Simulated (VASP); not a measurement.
# TlCl: single point with PBE+D3(BJ)

TlCl:

```xyz
2
Lattice="0.0000 3.0227 3.0227 3.0227 0.0000 3.0227 3.0227 3.0227 0.0000" Properties=species:S:1:pos:R:3 pbc="T T T"
Tl    0.0000    0.0000    0.0000
Cl    3.0227    3.0227    3.0227
```

The cell comes from a database or a generator and needn't be the stable form of this composition.

* Program: VASP 6.6.1
* Task: single point
* Functional: PBE
* Dispersion: D3(BJ)
* Potentials or basis: VASP PAW PBE potentials, release 64 (Tl_d, Cl)
* Cutoff: 520 eV
* k mesh: 8 × 8 × 8
* Occupations: gaussian, width 0.01 eV
* Spin: no spin polarisation

```json
{
 "Pressure": "5.9 GPa",
 "Band gap on the k mesh": "1.62 eV, direct",
 "Dispersion energy per atom": "-0.254 eV"
}
```

Levels at points of the mesh, in eV from the valence-band top:
| k point | band 6 | band 7 | band 8 | band 9 | band 10 | band 11 | band 12 | band 13 | band 14 | band 15 |
| --- | --- | --- | --- | --- | --- | --- | --- | --- | --- | --- |
| (0.00, 0.00, 0.00) | -10.31 | -4.55 | -2.99 | -2.99 | -2.99 | 7.25 | 7.25 | 7.25 | 8.41 | 8.41 |
| (0.50, 0.00, 0.00) | -10.25 | -6.39 | -2.67 | -2.67 | 0.00 | 1.62 | 4.25 | 4.25 | 9.49 | 11.40 |
| (0.50, 0.50, 0.00) | -10.07 | -4.64 | -4.07 | -3.61 | -3.61 | 5.01 | 5.71 | 6.48 | 6.48 | 12.60 |

It took 9.9 s on 1 thread of Intel(R) Xeon(R) 6975P-C (Granite Rapids), on a shared host, peak memory 0.19 GiB.

Caveat: spin-orbit coupling is left out, which as a rule narrows the gap of such compounds by several tenths of an eV. PBE gaps usually lie below the measured ones, often by a third to a half.
